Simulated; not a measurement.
# Structure relaxation of Ge₂Os

The calculation used DFT PBE, scalar-relativistic, plane waves, PAW. Cutoff 420 eV, Γ-centred k mesh, Gaussian smearing, no spin polarisation in the final step.

The start is a database structure of Ge₂Os, space group C2/m (No. 12).

```
Ge Os
1.0
     4.50062   -1.55704    0.00000
     4.50062    1.55704    0.00000
    -3.76559    0.00000    6.73499
Ge Os
4 2
Direct
  0.85606 0.85606 0.46796
  0.14394 0.14394 0.53204
  0.60126 0.60126 0.89143
  0.39874 0.39874 0.10857
  0.15473 0.15473 0.20142
  0.84527 0.84527 0.79858
```

Steps on the 6×6×4 mesh (6 atoms). 4 of 5 steps are shown, and the free energy counts from the last. Trial steps that were taken back and renewals of the plane-wave basis can be among the rows.

```json
{"step": "1", "ΔF (meV/atom)": "5.8", "V (Å³/atom)": "15.73", "P (GPa)": "4.32", "largest force component (eV/Å)": "0.193"}
{"step": "2", "ΔF (meV/atom)": "2.3", "V (Å³/atom)": "16.25", "P (GPa)": "-2.15", "largest force component (eV/Å)": "0.251"}
{"step": "3", "ΔF (meV/atom)": "0.2", "V (Å³/atom)": "16.10", "P (GPa)": "-0.27", "largest force component (eV/Å)": "0.040"}
{"step": "5", "ΔF (meV/atom)": "0.0", "V (Å³/atom)": "16.05", "P (GPa)": "0.20", "largest force component (eV/Å)": "0.024"}
```

A final relaxation ran on a 12×12×6 mesh. The relaxed crystal, C2/m (No. 12):

```cif
data_structure
_symmetry_space_group_name_H-M 'C2/m'
_symmetry_Int_Tables_number 12
_cell_length_a 9.0927
_cell_length_b 3.1320
_cell_length_c 7.7566
_cell_angle_alpha 90.000
_cell_angle_beta 119.175
_cell_angle_gamma 90.000
_cell_volume 192.87
loop_
_atom_site_label
_atom_site_type_symbol
_atom_site_symmetry_multiplicity
_atom_site_Wyckoff_symbol
_atom_site_fract_x
_atom_site_fract_y
_atom_site_fract_z
_atom_site_occupancy
Ge1 Ge 4 i 0.85586 0.00000 0.46746 1
Ge2 Ge 4 i 0.10100 0.50000 0.88883 1
Os1 Os 4 i 0.65388 0.50000 0.20057 1
```

For Ge₂Os, the volume per atom is 16.07 Å³, the density is 11.55 g/cm³ and the energy over the elements is -0.07 eV/atom. The gap on the 12×12×6 mesh is 0 eV (a metal).

The zero of energy is the elements' standard structures at the same level; no fitted shifts are applied.

The final run used a 12×12×6 mesh on its 6-atom cell and 0.10 eV smearing. For metals, differences of a few meV/atom aren't resolved. Spin–orbit coupling is left out.

A structure relaxed within its symmetry needn't be a true minimum.

Cost: 4 runs of about 4.7 core-minutes in all, on Intel Xeon 6975P-C (Granite Rapids) (shared hosts).